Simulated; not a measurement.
# Cu2O with phosphorus replacing O: gradients before and after relaxing the atoms

Start: a supercell of Cu2O (cuprite type, Pn-3m) built from a COD entry (the entry's cell lengths or inner coordinates differ somewhat from later room-temperature determinations), with all atoms left at the host's positions.

Space group I-43m (No. 217); a = 8.5200 Å.

| site | Wyckoff | site symmetry | x | y | z |
| --- | --- | --- | --- | --- | --- |
| Cu1 | 8c | .3m | 0.1250 | 0.1250 | 0.1250 |
| Cu2 | 24g | ..m | 0.1250 | 0.1250 | 0.6250 |
| P | 2a | -43m | 0.0000 | 0.0000 | 0.0000 |
| O18 | 6b | -42.m | 0.0000 | 0.0000 | 0.5000 |
| O21 | 8c | .3m | 0.2500 | 0.2500 | 0.2500 |

One atom of each set is listed; the run and its k-mesh use a cell of 24 atoms with edges of 7.38, 7.38, 7.38 Å.

Level of theory: DFT, PBE, plane waves and PAW, scalar-relativistic, 420 eV cutoff, Γ-centred 3×3×3 k-points, Fermi–Dirac smearing 0.01 eV, cell charge -1.

The largest force at the start is 5.8 eV/Å. Relaxing the ions at fixed cell moves them by 0.246 Å at most (atom 1, Cu) and 0.158 Å rms.

| site | moved (Å) | first shell before | first shell after | V_zz before (10²¹ V/m²) | η before |
| --- | --- | --- | --- | --- | --- |
| Cu1 | 0.246 | 1 P at 1.84 Å, 1 O at 1.84 Å, angle 180° | 1 O at 1.84 Å, 1 P at 2.09 Å, angle 180° | -10.59 | 0.00 |
| Cu2 | 0.105 | 2 O at 1.84 Å, angle 180° | 2 O at 1.81 Å, angle 179° | -6.17 | 0.33 |
| P | 0.000 | 4 Cu at 1.84 Å | 4 Cu at 2.09 Å | 0.00 | – |
| O18 | 0.000 | 4 Cu at 1.84 Å | 4 Cu at 1.81 Å | -1.14 | 0.00 |
| O21 | 0.237 | 4 Cu at 1.84 Å | 4 Cu at 1.81–1.84 Å | -2.76 | 0.00 |

**Question.** How do the gradients change?

**Answer.** 

```csv
site,V_zz after,η after,change of V_zz
Cu1,-9.19,0.00,+1.40
Cu2,-6.95,0.31,-0.78
P,0.00,–,0.00
O18,0.32,0.00,+1.46
O21,-2.91,0.00,-0.15
```

The largest change of V_zz is on O18, from -1.14 to 0.32. In per cent, |V_zz| changes by -13 to +13 on Cu, +6 on O (all sites that start above 0.5, bar those whose gradient vanishes or changes sign or whose main axis turns by over 40°). V_zz changes sign on O18 (same axis).

The defect repeats with the cell of 24 atoms, so it feels its images: sites between two images don't show the values beside a lone defect, and zeros or small values of η there can come from the images' arrangement. Cu carries a gradient in the pure host already, so the values there aren't the defect's effect alone. A uniform background compensates the cell's charge. Semilocal functionals underestimate gradients at Cu(I) with two or three neighbours, in Cu₂O by a fifth to nearly a half.
Before: The cell keeps the host's lattice, where the PBE pressure is 14 GPa (in a charged cell this depends on the convention for the mean potential). The neighbours have not yet relaxed around the defect (largest force 5.8 eV/Å), so the values at and beside it are those of a strained start, not of the defect in a real crystal.
After: The relaxation keeps the site symmetry -43m of the start, so the impurity can't leave its site; a start off the site could end lower. With a gap of 0.7 eV on this mesh, small gradients can still move by 0.1 × 10²¹ V/m² or more as the k-mesh gets denser. The cell keeps the host's lattice, where the PBE pressure is 11 GPa (in a charged cell this depends on the convention for the mean potential).

Of two timed runs behind this (inputs of 24 atoms), the shorter needed 53 s of wall time and the longer 3.6 min, on one thread of Arm Neoverse V2. Launch command: `dft run input.yaml --threads 1 --pin off --max-ram 3072MiB --backend cpu --events-out ev --progress --plain --runs-dir out`. The machines were shared with other jobs. The program was a development build.
